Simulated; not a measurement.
What moves the pressure of LuN?

```xyz
2
Lattice="0.0000 2.3830 2.3830 2.3830 0.0000 2.3830 2.3830 2.3830 0.0000" Properties=species:S:1:pos:R:3 pbc="T T T"
Lu    0.0000    0.0000    0.0000
N     2.3830    2.3830    2.3830
```

Atom numbers follow the list: Lu1, N2.

The cell is COD entry 9008670, as deposited and not checked against the literature; nothing was relaxed.

Method: DFT, PBE, all-electron LAPW, scalar-relativistic.

Numerical set-up: a Γ-centred 9×9×9 k mesh, Fermi–Dirac smearing of 0.03 eV, basis error target 0.25 meV/atom, no spin polarisation.

Spin–orbit coupling is off unless a change turns it on.

In this reference run the pressure is -0.4 GPa (positive in compression). Each change below is made alone, on the same k mesh, with fractional coordinates held unless an atom is moved; x, y and z are the Cartesian axes.

Question: One change shifts the pressure by -3.2 GPa. Which?
A. z strained by -2 % at fixed volume
B. volume scaled by 1.02
C. x and y strained by -4 %, z held
D. volume scaled by 0.98

Answer: B. The others give: z strained by -2 % at fixed volume, +0.4 GPa; x and y strained by -4 %, z held, +16.9 GPa; volume scaled by 0.98, +3.5 GPa.

Timing: 5 timed runs behind this (inputs of 2 atoms) took 11 to 28 s of wall time each (median 16 s), on one thread (processor not recorded). Launch command of the longest: `dft run input.yaml --threads 1 --pin off --max-ram 2048MiB --backend cpu --events-out ev --progress --plain --runs-dir out`. The program was a development build.
